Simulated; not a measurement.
Runs of the program on NbB2. Symmetry: P6/mmm, No. 191, hexagonal system. The conventional cell has a = 3.086 Å, b = 3.086 Å, c = 3.306 Å, α = 90.00°, β = 90.00°, γ = 120.00°. Around Nb (site symmetry 6/mmm) lie 12 B at 2.43 Å. B (site symmetry -6m2) has 3 B at 1.78 Å as nearest neighbours.

```csv
task,level,cell,k mesh,points for each segment of the path,mesh quality,gap on the mesh (eV),pressure (GPa),relaxed volume (Å³/atom)
relaxation of cell and atoms,PBE0,relaxed,6 × 6 × 6,-,coarse,none,0.0,9.11
band structure,HSE06,as given,8 × 8 × 6,4,not flagged,none,(a),-
relaxation of cell and atoms,HSE06,relaxed,6 × 6 × 6,-,coarse,none,0.0,9.12
single point,PBE0,as given,8 × 8 × 6,-,not flagged,none,0.8,-
```

Alike in all rows: potentials or basis built-in PAW; no spin polarisation; cutoff (eV) 420; smearing fermi-dirac 0.05 eV.

Fill in the values left out.

(a) 1.1.

Caveats: some runs use coarse meshes; the PAW data sets come from PBE, with cores solved anew for the run's functional, which leaves a small shift of forces and pressure; the plane-wave basis is chosen anew once the cell has moved, so the energies of steps on either side of that aren't comparable (some runs); the thresholds are loose for stress (some runs).

A k mesh can miss the band edges, and the runs leave out spin-orbit coupling on Nb.

A gap of «none» marks a metal or a gap under the smearing width.

Wall time of the runs with 3 atoms in the input: PBE0 single point, 26 s; PBE0 cell relaxation, 58 s; HSE06 cell relaxation, 79 s; HSE06 band structure, 88 s. They ran on one NVIDIA H100 GPU, with 2 threads of AMD EPYC 7R13 (Zen 3). This isn't a like-for-like benchmark. The hosts were shared, and the program was a development build.
